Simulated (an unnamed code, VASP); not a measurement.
## Cu: VASP and the unnamed code over several settings

```
Cu
1.0
     0.00000    1.80750    1.80750
     1.80750    0.00000    1.80750
     1.80750    1.80750    0.00000
Cu
1
Direct
  0.00000 0.00000 0.00000
```

Single points on this cell with VASP 6.6.1 and the unnamed code. Each row is one pair of runs. Alike in all rows: spin: off; k mesh: 13 × 13 × 13; the unnamed code's potentials, cutoff: unnamed-code PAW, 420 eV.

| level | smearing | VASP's potentials, cutoff | gap on the k mesh at the Fermi level (eV), VASP | gap on the k mesh at the Fermi level (eV), the unnamed code | pressure (GPa), VASP | pressure (GPa), the unnamed code |
| --- | --- | --- | --- | --- | --- | --- |
| PBEsol | gaussian, width 0.1 eV | VASP PAW PBE potentials, release 64 (Cu), 500 eV | none | ? | -6.0 | ? |
| RPBE | gaussian, width 0.02 eV | VASP PAW PBE potentials, release 54 (Cu), 520 eV | none | none | 7.2 | 6.6 |
| LDA | gaussian, width 0.02 eV | VASP PAW LDA potentials, release 64 (Cu_GW), 550 eV | none | none | -13.7 | -12.6 |

Question: Fill in what the unnamed code gave in row 1.

Answer: gap on the k mesh at the Fermi level (eV): none; pressure (GPa): -6.6.

A gap of «none» marks a metal or a gap that the smearing closes.

Caveats: the PAW data sets were made with another functional, which shifts forces and pressure a little (VASP); the PAW data sets come from PBE, with cores solved anew for the run's functional, which leaves a small shift of forces and pressure (unnamed code).

Wall times: LDA single point in the unnamed code, 0.68 s on 2 threads; PBEsol single point in the unnamed code, 0.89 s on 2 threads; RPBE single point in the unnamed code, 0.89 s on 2 threads. They ran on various Arm Neoverse and Intel Xeon processors. The hosts were shared, and the unnamed code was a development build.
